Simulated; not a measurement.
## BW: the effect of functional

The system is BW.

```xyz
4
Lattice="1.5809 -4.2411 0.0000 1.5809 4.2411 0.0000 0.0000 0.0000 3.0951" Properties=species:S:1:pos:R:3 pbc="T T T"
W     1.5809    3.0145    0.7738
W     1.5809   -3.0145    2.3213
B     1.5809    0.5176    0.7738
B     1.5809   -0.5176    2.3213
```

The cell comes from a database or a generator and needn't be the stable form of this composition.

Alike in all runs:

- Program: an electronic-structure code
- Task: equation of state
- Potentials or basis: built-in PAW
- k mesh: 9 × 9 × 9
- Occupations: fermi-dirac, width 0.05 eV
- Spin: no spin polarisation

Task: One run gave: V0 of scaled cells 10.09 Å³/atom; B0 375 GPa. Which functional did it use?
A. PBEsol
B. r2SCAN
C. LDA

Result: C.

| functional | cutoff | V0 of scaled cells (Å³/atom) | B0 (GPa) |
| --- | --- | --- | --- |
| LDA | 420 eV | 10.09 | 375 |
| PBEsol | 420 eV | 10.26 | 361 |
| r2SCAN | 500 eV | 10.34 | 361 |

Caveats: the cell was scaled at fixed shape and fractional positions, which overstates the stiffness of a crystal with free parameters, most of all of layers and chains; the PAW data sets come from PBE, with cores solved anew for the run's functional, which leaves a small shift of forces and pressure.

Not every run made on this cell is shown here.

Wall times with 4 atoms in the input: PBEsol equation of state, 38 s on one thread of Intel Xeon at 2.3 GHz; LDA equation of state, 41 s on one thread of Intel Xeon at 2.3 GHz; r2SCAN equation of state, 56 s on 2 threads of Arm Neoverse V1. This isn't a like-for-like benchmark. The hosts were shared with other jobs. The program was a development build.
